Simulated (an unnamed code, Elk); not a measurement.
# Code against code: CaSe (Fm-3m)

```xyz
2
Lattice="0.0000 2.9560 2.9560 2.9560 0.0000 2.9560 2.9560 2.9560 0.0000" Properties=species:S:1:pos:R:3 pbc="T T T"
Ca    0.0000    0.0000    0.0000
Se    2.9560    2.9560    2.9560
```

Cell and positions are as listed in the database, not relaxed. Both programs use LDA, scalar-relativistic bands, a 8×8×8 mesh for the density and a 16×16×16 mesh for the levels. Elk 11.2.3 with local patches: APW+lo, RKmax 7.5, extra and conduction local orbitals on the fine mesh. The unnamed code: LAPW with a basis error target of 1 meV/atom.

(1) Elk gives a gap of 1.880 eV and a least direct gap of 2.822 eV on the mesh. What does the unnamed code give?

(2) How do the interband spectra along x compare, as means of ε₂ over windows of 3 eV (independent particles; Gaussian lines of σ = 0.15 eV in the unnamed code, Lorentzian lines of half width 0.19 eV in Elk)?

(3) How do the band masses at Γ compare (mₑ, negative for holes; Cartesian directions; Elk from fits to levels on short lines; the unnamed code from band slopes)?

Answers

(1) 1.875 and 2.817 eV: differences of -5 and -5 meV.

(2) 

```csv
window (eV),Elk,unnamed code,unnamed code/Elk
3 to 6,7.03,7.64,1.09
6 to 9,5.04,5.19,1.03
9 to 12,1.80,1.78,0.99
12 to 15,0.74,0.67,0.91
15 to 18,0.45,0.43,0.96
```

Lorentzian tails move some weight between windows, most of all next to a gap or a strong peak.

(3) 

| side | direction | branch from the edge | Elk | unnamed code |
| --- | --- | --- | --- | --- |
| valence | 100 | 3 | -0.168 | -0.168 |
| valence | 100 | 2 | -0.923 | -0.922 |
| valence | 100 | 1 | -0.923 | -0.922 |
| valence | 110 | 3 | -0.183 | -0.183 |
| valence | 110 | 2 | -0.634 | -0.633 |
| valence | 110 | 1 | -0.922 | -0.922 |
| valence | 111 | 3 | -0.189 | -0.189 |
| valence | 111 | 2 | -0.707 | -0.706 |
| valence | 111 | 1 | -0.707 | -0.706 |

Caveats: no spin-orbit coupling on heavy atoms; semilocal gaps are low, and what follows the gap (onsets, screening, light masses) shifts with it; an audit marked the listed cell as up to 0.3 per cent off later refinements; without spin-orbit coupling, bands that meet at the valence top are not the light and heavy holes of experiment.

Timing (inputs of 2 atoms): wall time, on one thread of Arm Neoverse V1: LDA band structure in the unnamed code, 99 s. The times give a sense of scale. The hosts were shared, and the unnamed code was a development build.
